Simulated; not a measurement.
TlPb under changes of volume

One of the cells (30.596 Å³/atom); the others are scaled copies at fixed shape and fractional positions:

```xyz
2
Lattice="1.7432 1.0064 5.8132 -1.7432 1.0064 5.8132 0.0000 -2.0128 5.8132" Properties=species:S:1:pos:R:3 pbc="T T T"
Pb    0.0000    0.0000    0.0000
Tl    0.0000    0.0000    8.7198
```

The cell comes from a database or a generator and needn't be the stable form of this composition.

| Property | Result |
| --- | --- |
| Program | unnamed code |
| Functional | PBE |
| Potentials or basis | built-in PAW |
| Cutoff | 420 eV (not typed: the program's choice for these potentials) |
| k mesh | 9 × 9 × 9 |
| Occupations | fermi-dirac, width 0.05 eV |
| Spin | no spin polarisation |

```tsv
volume (Å³/atom)	energy over the lowest point (meV/atom)	pressure (GPa)
28.760	33.53	4.1
29.372	19.96	3.0
29.984	10.20	2.1
30.596	3.86	1.2
31.208	?	?
31.819	0.00	-0.2
32.431	1.83	-0.8
```

Q: What does the run at 31.208 Å³/atom give?

A: Energy over the lowest point 0.58 meV/atom; pressure 0.5 GPa.

Worked out: A Birch-Murnaghan fit of order 3 (a polynomial in V^(-2/3)) to the other rows has its minimum at 31.65 Å³/atom with B0 = V·E''(V) = 34 GPa and B' = 4.9 at fixed shape and positions, which overstates the stiffness. It gives 0.57 meV/atom at 31.208 Å³/atom, against the run's 0.58, and -dE/dV = 0.5 GPa, against 0.5.

Energies are extrapolated to zero smearing.

Run times: 7 timed runs behind this (PBE single point; inputs of 2 atoms) took 1.7 to 2.7 s of wall time each (median 2.1 s), on 2 threads of Intel Xeon at 2.6 GHz (Ice Lake). Launch command: `dft run input.yaml --threads 2 --pin off --max-ram 5120MiB --backend cpu --events-out ev --progress --plain --runs-dir out`. The hosts were shared, so the times are rough. The program was a development build.
